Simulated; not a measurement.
# Deforming NbB2

```
Nb B
1.0
     3.11000    0.00000    0.00000
    -1.55500    2.69334    0.00000
     0.00000    0.00000    3.27000
Nb B
1 2
Direct
  0.00000 0.00000 0.00000
  0.33333 0.66667 0.50000
  0.66667 0.33333 0.50000
```

Atom numbers follow the list: Nb1, B2, B3.

The cell is COD entry 1510778, as deposited and not checked against the literature; nothing was relaxed.

Spin polarisation is left out, and whether a magnetic state lies lower isn't shown here.

Theory: DFT, PBEsol, all-electron LAPW, scalar-relativistic.

Settings: a Γ-centred 15×15×13 k mesh, Fermi–Dirac smearing of 0.08 eV, basis error target 1 meV/atom, no spin polarisation.

The unchanged cell is at -1.19 GPa.

In a metal, stresses and small energies carry noise from the k mesh.

x, y and z are the Cartesian axes of the cell as listed; fractional coordinates follow a strain, and an engineering shear is twice the off-diagonal strain component.

With equal xy, yz and zx engineering shear strains of -2 %: energy change +8 meV/atom; stress change (xx, yy, zz, yz, xz, xy) 0.46, 0.39, 0.42, 4.88, 4.89, 5.11 GPa, compression positive; change of the force on B3 (0.031, -0.004, 0.008) eV/Å.

Problem. With this change (equal xy, yz and zx engineering shear strains of -1 %), what becomes of the energy and stress and forces?

Solution. Energy change +2 meV/atom; stress change (xx, yy, zz, yz, xz, xy) 0.11, 0.10, 0.10, 2.39, 2.39, 2.51 GPa, compression positive; change of the force on B3 (0.013, -0.001, 0.002) eV/Å.

Problem. With this change (equal xy, yz and zx engineering shear strains of +1 %), what becomes of the energy and stress?

Solution. Energy change +2 meV/atom; stress change (xx, yy, zz, yz, xz, xy) 0.11, 0.10, 0.10, -2.30, -2.30, -2.43 GPa, compression positive.

With equal xy, yz and zx engineering shear strains of +2 %: energy change +8 meV/atom; stress change (xx, yy, zz, yz, xz, xy) 0.44, 0.40, 0.42, -4.53, -4.54, -4.75 GPa, compression positive; change of the force on B2 (0.011, 0.004, -0.007) eV/Å.

Time and hardware: 5 timed runs behind this (inputs of 3 atoms) took 42 s to 9.8 min of wall time each (median 9.1 min), on one thread of Arm Neoverse V2 or Intel Xeon at 2.5 GHz (Skylake/Cascade Lake). Launch command: `dft run input.yaml --threads 1 --pin off --max-ram 4096MiB --backend cpu --events-out ev --progress --plain --runs-dir out`. The hosts were shared with other jobs. The program was a development build.
